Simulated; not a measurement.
# InSb: opening a crack plane

InSb, F-43m, a = 6.635 Å. The program: PBE, PAW, 420 eV, Γ-centred 13×13×5 mesh on 8 atoms, Gaussian smearing 0.15 eV; no spin polarisation. One cut on (0-10) per cell of 8 atoms is opened rigidly by x, between planes of Sb and In that stand 1.66 Å apart; y is the energy per area (22.011 Å², 1 eV/Å² = 16.02 J/m²).

| x (Å) | y (J/m²) |
| --- | --- |
| 0.00 | 0.000 |
| 0.50 | ? |
| 1.00 | 0.823 |
| 2.00 | 1.527 |
| 3.00 | 1.746 |
| 6.00 | 1.813 |

Problem. Fit the universal binding curve y = W[1 − (1 + x/l) e^(−x/l)] to the other rows, give the peak stress, and predict the missing value.

Solution. Least squares gives W = 1.83 J/m² and l = 0.640 Å. The stress dy/dx peaks at x = l with W/(e l) = 10.5 GPa, for rigid faces. At x = 0.50: x/l = 0.781, y = 0.338 J/m². The run gave 0.288 J/m², so the fit is 0.050 J/m² too high, 2.8 % of the span of the series, against an rms of 0.021 J/m² on the fitted rows. One length l has to serve both the bottom of the well and the tail, and here they ask for different ones.

Cost: 6 runs of about 32 core-minutes in all, on Arm Neoverse V2 (shared hosts).